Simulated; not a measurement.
## One atom moved along a line in AlGaN$_{2}$

The calculation used an electronic-structure code, DFT r2SCAN, scalar-relativistic, plane waves, PAW. The runs took a 500 eV cutoff, a Γ-centred 8×8×6 mesh and Gaussian smearing (0.05 eV). No spin polarisation. Energies are free energies at this smearing, counted from the undisturbed cell; pressure is positive in compression.

The undisturbed cell (as given, not relaxed at this level; it stands at -0.4 GPa, and it needn't be the usual structure):

```
CELL_PARAMETERS angstrom
3.14088 0.00000 0.00000
0.00000 3.14088 0.00000
0.00000 0.00000 4.42384
ATOMIC_POSITIONS crystal
Al 0.50000 0.50000 0.50000
Ga 0.00000 0.00000 0.00000
N 0.50000 0.00000 0.73826
N 0.00000 0.50000 0.26174
```

Atom 2 (Ga) is moved by x along the Cartesian unit vector (0.707, 0.707, 0.000); the cell and all other atoms stay fixed.

```
  x (Å)  ΔE (meV/cell)
-0.6000         1980.4
-0.3000          574.6
 0.0000            0.0
 0.0750           37.6
 0.1500          148.9
 0.2250          330.1
 0.3750          873.4
 0.4500         1215.7
 0.5250         1589.0
```

Q: Predict the force along x on the moved atoms (eV/Å) at each point.

A:
```
  x (Å) force along x on the moved atoms (eV/Å)
-0.6000                                     5.28
-0.3000                                     3.64
 0.0000                                     0.00
 0.0750                                    -1.00
 0.1500                                    -1.96
 0.2250                                    -2.85
 0.3750                                    -4.30
 0.4500                                    -4.80
 0.5250                                    -5.13
```

Timing: 9 of the runs behind this (r2SCAN single point; inputs of 4 atoms) took 4.9 to 14 s of wall time each (median 11 s), on 1 to 2 threads of Arm Neoverse V2 or Intel Xeon 6975P-C (Granite Rapids). Launch command of the longest: `dft run input.yaml --threads 2 --pin off --max-ram 5120MiB --backend cpu --events-out ev --progress --plain --runs-dir out`. The hosts were shared, and the program was a development build.
